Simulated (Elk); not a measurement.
Band structure of SmO

```xyz
2
Lattice="0.0000 2.5160 2.5160 2.5160 0.0000 2.5160 2.5160 2.5160 0.0000" Properties=species:S:1:pos:R:3 pbc="T T T"
Sm    0.0000    0.0000    0.0000
O     2.5160    2.5160    2.5160
```

Atom numbers follow the list: Sm1, O2.

The cell comes from COD entry 4124663, which wasn't checked; take it as a given geometry. It differs from other determinations.

Where the f shell is localised, expect the real compound to differ from this run without U.

Runs of this kind can end on a higher state of the open shell or of the magnetic order, so this needn't be the ground state of the method.

Spin–orbit coupling is left out, though it moves levels of the heavy atoms by tenths of an eV or more.

All numbers below come from DFT, PBE, all-electron APW+lo, Dirac cores, scalar-relativistic bands in Elk 11.2.3 with local patches.

Sampling and basis: a Γ-centred 10×10×10 k mesh, Fermi–Dirac smearing of 0.0544 eV, R·Kmax = 8 on the mean sphere radius, lmax = 10, spin-polarised from start moments Sm1 up, ending with a cell moment of 5.93 μB; no run of a second program bears this one out, and levels, gaps and moments can depend on Elk's basis and start.

Points in fractions of the reciprocal vectors of this cell: Γ (0, 0, 0), X (0.5, 0, 0.5), U (0.625, 0.25, 0.625), K (0.375, 0.375, 0.75), L (0.5, 0.5, 0.5), W (0.5, 0.25, 0.75). The path joins them by straight lines in the order Γ–X–U–K–Γ–L–W–X; legs that retrace an earlier one aren't tabulated. Energies are in eV from the Fermi level.

**Question.** Metal or insulator at this level of theory?

**Answer.** No gap opens: metallic or semimetallic.

**Question.** Tabulate bands 9 to 16 of the spin-up channel, counted from the lowest band of the run, along the path.

**Answer.** 
| k (1/Å) | point | band 9 | band 10 | band 11 | band 12 | band 13 | band 14 | band 15 | band 16 |
| --- | --- | --- | --- | --- | --- | --- | --- | --- | --- |
| 0.00 | Γ | -0.50 | -0.27 | -0.24 | -0.24 | 0.15 | 0.28 | 0.29 | 0.32 |
| 0.18 |  | -0.53 | -0.29 | -0.28 | -0.26 | 0.18 | 0.24 | 0.27 | 0.51 |
| 0.36 |  | -0.61 | -0.34 | -0.33 | -0.31 | 0.05 | 0.18 | 0.22 | 0.91 |
| 0.54 |  | -0.79 | -0.38 | -0.38 | -0.36 | -0.08 | 0.15 | 0.19 | 0.49 |
| 0.71 |  | -1.07 | -0.43 | -0.39 | -0.38 | -0.18 | 0.13 | 0.17 | 0.21 |
| 0.89 |  | -1.36 | -0.48 | -0.39 | -0.38 | -0.23 | 0.06 | 0.13 | 0.17 |
| 1.07 |  | -1.58 | -0.51 | -0.37 | -0.37 | -0.24 | 0.01 | 0.13 | 0.16 |
| 1.25 | X | -1.65 | -0.53 | -0.37 | -0.36 | -0.24 | -0.01 | 0.13 | 0.16 |
| 1.40 |  | -1.49 | -0.53 | -0.36 | -0.36 | -0.25 | -0.01 | 0.13 | 0.16 |
| 1.54 |  | -1.11 | -0.53 | -0.35 | -0.34 | -0.26 | -0.01 | 0.06 | 0.31 |
| 1.69 | U | -0.78 | -0.53 | -0.34 | -0.31 | -0.28 | -0.01 | -0.01 | 0.76 |
| 1.84 |  | -0.70 | -0.53 | -0.34 | -0.31 | -0.26 | -0.05 | 0.00 | 1.10 |
| 2.00 |  | -0.62 | -0.56 | -0.34 | -0.32 | -0.24 | -0.09 | -0.01 | 1.70 |
| 2.15 |  | -0.61 | -0.57 | -0.34 | -0.31 | -0.23 | -0.10 | -0.01 | 1.70 |
| 2.30 |  | -0.69 | -0.54 | -0.34 | -0.31 | -0.25 | -0.06 | -0.01 | 1.11 |
| 2.45 | K | -0.77 | -0.53 | -0.35 | -0.31 | -0.27 | -0.03 | -0.01 | 0.77 |
| 2.62 |  | -0.61 | -0.53 | -0.35 | -0.31 | -0.24 | -0.09 | -0.01 | 1.67 |
| 2.79 |  | -0.56 | -0.53 | -0.41 | -0.29 | -0.20 | -0.11 | 0.00 | 2.49 |
| 2.95 |  | -0.54 | -0.52 | -0.47 | -0.28 | -0.14 | -0.09 | 0.01 | 2.06 |
| 3.12 |  | -0.58 | -0.49 | -0.45 | -0.28 | -0.08 | -0.04 | 0.03 | 1.78 |
| 3.28 |  | -0.60 | -0.44 | -0.40 | -0.27 | -0.01 | 0.03 | 0.08 | 1.63 |
| 3.45 |  | -0.57 | -0.37 | -0.33 | -0.25 | 0.08 | 0.13 | 0.16 | 1.21 |
| 3.61 |  | -0.52 | -0.30 | -0.27 | -0.24 | 0.17 | 0.24 | 0.26 | 0.51 |
| 3.78 | Γ | -0.50 | -0.27 | -0.24 | -0.24 | 0.15 | 0.28 | 0.29 | 0.32 |
| 3.96 |  | -0.53 | -0.30 | -0.28 | -0.24 | 0.16 | 0.23 | 0.25 | 0.57 |
| 4.14 |  | -0.57 | -0.38 | -0.36 | -0.24 | 0.05 | 0.11 | 0.12 | 1.48 |
| 4.32 |  | -0.58 | -0.46 | -0.44 | -0.24 | -0.02 | 0.01 | 0.01 | 1.90 |
| 4.50 |  | -0.54 | -0.51 | -0.48 | -0.24 | -0.07 | -0.06 | -0.03 | 2.08 |
| 4.68 |  | -0.55 | -0.53 | -0.44 | -0.24 | -0.11 | -0.10 | -0.03 | 2.25 |
| 4.86 | L | -0.56 | -0.54 | -0.41 | -0.24 | -0.12 | -0.11 | -0.02 | 2.33 |
| 5.01 |  | -0.57 | -0.54 | -0.41 | -0.25 | -0.12 | -0.11 | -0.02 | 2.33 |
| 5.15 |  | -0.58 | -0.54 | -0.40 | -0.27 | -0.15 | -0.11 | -0.01 | 2.31 |
| 5.30 |  | -0.58 | -0.55 | -0.37 | -0.31 | -0.18 | -0.11 | -0.01 | 2.23 |
| 5.45 |  | -0.59 | -0.56 | -0.34 | -0.33 | -0.21 | -0.10 | 0.00 | 2.10 |
| 5.60 |  | -0.60 | -0.58 | -0.34 | -0.30 | -0.25 | -0.10 | -0.01 | 1.99 |
| 5.74 | W | -0.60 | -0.59 | -0.33 | -0.30 | -0.27 | -0.10 | -0.01 | 1.95 |
| 5.90 |  | -0.73 | -0.55 | -0.33 | -0.32 | -0.26 | -0.07 | -0.01 | 0.99 |
| 6.06 |  | -1.06 | -0.53 | -0.35 | -0.34 | -0.26 | -0.02 | 0.02 | 0.41 |
| 6.21 |  | -1.47 | -0.53 | -0.36 | -0.36 | -0.25 | -0.01 | 0.10 | 0.20 |
| 6.37 | X | -1.65 | -0.53 | -0.37 | -0.36 | -0.24 | -0.01 | 0.13 | 0.16 |

The Elk run behind this (2 atoms in its input) took 2.4 min on one thread (processor not recorded).
